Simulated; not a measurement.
Input, command and steps of a relaxation.

```yaml
crystal:
  lattice:
    - [3.80005, 0.0, 0.0]
    - [0.0, 3.80005, 0.0]
    - [0.0, 0.0, 4.6703]
  atoms:
    - { symbol: V, position: [0.0, 0.0, 0.0], spin: 0.75 }
    - { symbol: Pb, position: [0.5, 0.5, 0.5708] }
    - { symbol: O, position: [0.5, 0.0, 0.8806] }
    - { symbol: O, position: [0.0, 0.5, 0.8806] }
    - { symbol: O, position: [0.0, 0.0, 0.358] }
basis:
  ecutwfc: 420
kpoints:
  mp_grid: { grid: [10, 10, 8] }
hamiltonian:
  xc: pbe
scf:
  occupations: { method: gaussian, width: 0.1 }
output:
  forces: true
  stress: true
  eigenvalues: true
  populations: true
magnetization:
  spin_polarized: true
relax:
  adjacent_minimum: "off"
  f_tol: 0.01
  max_steps: 40
```

```bash
dft run input.yaml --threads 1 --pin off --max-ram 2560MiB --backend cpu --events-out ev --progress --plain --runs-dir out
```

These are results of DFT PBE, scalar-relativistic, plane waves, PAW, not measurements.

Of 5 frames 5 are shown, positions in Å and forces in eV/Å; the SCF threshold varies from step to step.

```xyz
5
Lattice="3.8001 0.0000 0.0000 0.0000 3.8001 0.0000 0.0000 0.0000 4.6703" Properties=species:S:1:pos:R:3:forces:R:3 pbc="T T T" step=1 free_energy_over_end_meV_per_atom=3.66
V     0.0000    0.0000    0.0000    0.0000    0.0000    0.7960
Pb    1.9000    1.9000    2.6658    0.0000    0.0000   -0.5554
O     1.9000    0.0000    4.1127    0.0000    0.0000    0.1226
O     0.0000    1.9000    4.1127    0.0000    0.0000    0.1226
O     0.0000    0.0000    1.6720    0.0000    0.0000   -0.4861
5
Lattice="3.8001 0.0000 0.0000 0.0000 3.8001 0.0000 0.0000 0.0000 4.6703" Properties=species:S:1:pos:R:3:forces:R:3 pbc="T T T" step=2 free_energy_over_end_meV_per_atom=1.00
V     0.0000    0.0000    0.0268    0.0000    0.0000   -0.1513
Pb    1.9000    1.9000    2.5959    0.0000    0.0000    0.2759
O     1.9000    0.0000    4.1245    0.0000    0.0000   -0.0347
O     0.0000    1.9000    4.1245    0.0000    0.0000   -0.0347
O     0.0000    0.0000    1.6913    0.0000    0.0000   -0.0526
5
Lattice="3.8001 0.0000 0.0000 0.0000 3.8001 0.0000 0.0000 0.0000 4.6703" Properties=species:S:1:pos:R:3:forces:R:3 pbc="T T T" step=3 free_energy_over_end_meV_per_atom=0.06
V     0.0000    0.0000    0.0173    0.0000    0.0000    0.1276
Pb    1.9000    1.9000    2.6215    0.0000    0.0000    0.0023
O     1.9000    0.0000    4.1212    0.0000    0.0000   -0.0006
O     0.0000    1.9000    4.1212    0.0000    0.0000   -0.0006
O     0.0000    0.0000    1.6819    0.0000    0.0000   -0.1292
5
Lattice="3.8001 0.0000 0.0000 0.0000 3.8001 0.0000 0.0000 0.0000 4.6703" Properties=species:S:1:pos:R:3:forces:R:3 pbc="T T T" step=4 free_energy_over_end_meV_per_atom=0.00
V     0.0000    0.0000    0.0187    0.0000    0.0000   -0.0149
Pb    1.9000    1.9000    2.6241    0.0000    0.0000    0.0002
O     1.9000    0.0000    4.1211    0.0000    0.0000   -0.0027
O     0.0000    1.9000    4.1211    0.0000    0.0000   -0.0027
O     0.0000    0.0000    1.6781    0.0000    0.0000    0.0198
5
Lattice="3.8001 0.0000 0.0000 0.0000 3.8001 0.0000 0.0000 0.0000 4.6703" Properties=species:S:1:pos:R:3:forces:R:3 pbc="T T T" step=5 free_energy_over_end_meV_per_atom=0.00
V     0.0000    0.0000    0.0186    0.0000    0.0000    0.0015
Pb    1.9000    1.9000    2.6237    0.0000    0.0000    0.0003
O     1.9000    0.0000    4.1211    0.0000    0.0000   -0.0014
O     0.0000    1.9000    4.1211    0.0000    0.0000   -0.0014
O     0.0000    0.0000    1.6786    0.0000    0.0000    0.0009
```

It took 3.9 min on 1 thread of Arm Neoverse V1, with other jobs on the host, peak memory 0.59 GiB.

Spin-orbit coupling is left out, which matters for the bands of heavy elements. The cell holds one magnetic atom, so it can only be ferromagnetic; an antiferromagnetic order may lie lower.